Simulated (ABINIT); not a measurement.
Runs of ABINIT 10.8.3 (patched build) on K2Se. Symmetry: Fm-3m, No. 225, cubic system. Conventional cell: a = 7.676 Å, b = 7.676 Å, c = 7.676 Å, α = 90.00°, β = 90.00°, γ = 90.00°. Se (site symmetry m-3m) has 8 K at 3.32 Å as nearest neighbours. K (site symmetry -43m) has 4 Se at 3.32 Å as nearest neighbours. 

| task | level | potentials or basis | k mesh | cutoff (eV) | smearing | most SCF steps | gap on the mesh (eV) | pressure (GPa) |
| --- | --- | --- | --- | --- | --- | --- | --- | --- |
| single point | HSE06 | SG15 NC PBE v1.2 | 4 × 4 × 4 | 381 | fixed | 60 | 2.93 | - |
| band structure | PBEsol | PseudoDojo NC SR PBEsol v0.4.1 standard | 6 × 6 × 6 | 1170 | fermi-dirac 0.05 eV | - | 2.06 | -0.4 |
| single point | PBEsol | SG15 NC PBE v1.2 | 4 × 4 × 4 | 381 | fixed | - | (a) | - |
| single point | PBEsol | PseudoDojo NC SR PBEsol v0.4.1 standard | 6 × 6 × 6 | 1170 | fermi-dirac 0.05 eV | - | 2.06 | -0.4 |

Alike in all rows: no spin polarisation; cell as given.

Question: Fill in the values left out.

Answer: (a) 2.03.

Caveats: the potentials were made for another functional, which shifts forces and pressure (some runs); Libxc's HSE differs a little from that of other programs (some runs).

A k mesh can miss the band edges, and the runs leave out spin-orbit coupling on Se.

The runs don't all hold the same shells in valence.

Wall-clock times with 3 atoms in the input: PBEsol single point (2 runs), 1.9 to 44 s each on 4 to 8 MPI ranks; PBEsol band structure, 4.1 min on 4 MPI ranks; HSE06 single point, 6.4 min on 8 MPI ranks. They ran on Arm Neoverse V2. Launch command of the longest: `mpirun --bind-to none -np 8 abinit run.abi > log 2>&1`. Each time covers all that its run computed. The hosts were shared, so the times are rough.
